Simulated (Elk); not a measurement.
**Li2Se under changes of volume**

One of the cells (18.045 Å³/atom); the others are scaled copies at fixed shape and fractional positions:

```
Se Li
1.0
     0.00000    3.00250    3.00250
     3.00250    0.00000    3.00250
     3.00250    3.00250    0.00000
Se Li
1 2
Direct
  0.00000 0.00000 0.00000
  0.75000 0.75000 0.75000
  0.25000 0.25000 0.25000
```

| Item | Value |
| --- | --- |
| Program | Elk 11.2.3 (patched build) |
| Functional | PBEsol |
| Potentials or basis | APW+lo converged |
| rgkmax | 10 |
| k mesh | 8 × 8 × 8 |
| Occupations | fermi-dirac, width 0.05 eV |
| Spin | no spin polarisation |

```tsv
volume (Å³/atom)	energy over the lowest point (meV/atom)	gap on the mesh (eV)
16.962	1.75	2.79
17.323	0.01	2.81
17.684	0.00	2.82
18.045	1.54	2.84
18.406	?	?
18.767	8.70	2.87
19.128	14.07	2.88
```

Task: What does the run at 18.406 Å³/atom give?

Result: Energy over the lowest point 4.49 meV/atom; gap on the mesh 2.86 eV.

Worked out: A Birch-Murnaghan fit of order 3 (a polynomial in V^(-2/3)) to the other rows has its minimum at 17.50 Å³/atom with B0 = V·E''(V) = 35 GPa and B' = 3.9. It gives 4.48 meV/atom at 18.406 Å³/atom, against the run's 4.49. A straight line through the other rows of the gap, of slope 0.755 eV per unit of ln V, gives 2.85 eV, against the run's 2.86.

Energies are extrapolated to zero smearing.

A mesh can miss the band edges. Spin-orbit coupling on Se is left out.

Run times: 7 timed runs behind this (PBEsol equation of state; inputs of 3 atoms) took 53 to 65 s of wall time each (median 56 s), on 4 threads of Intel Xeon Platinum 8375C (Ice Lake). Launch command: `OMP_NUM_THREADS=4 elk`. The hosts were shared, so the times are rough.
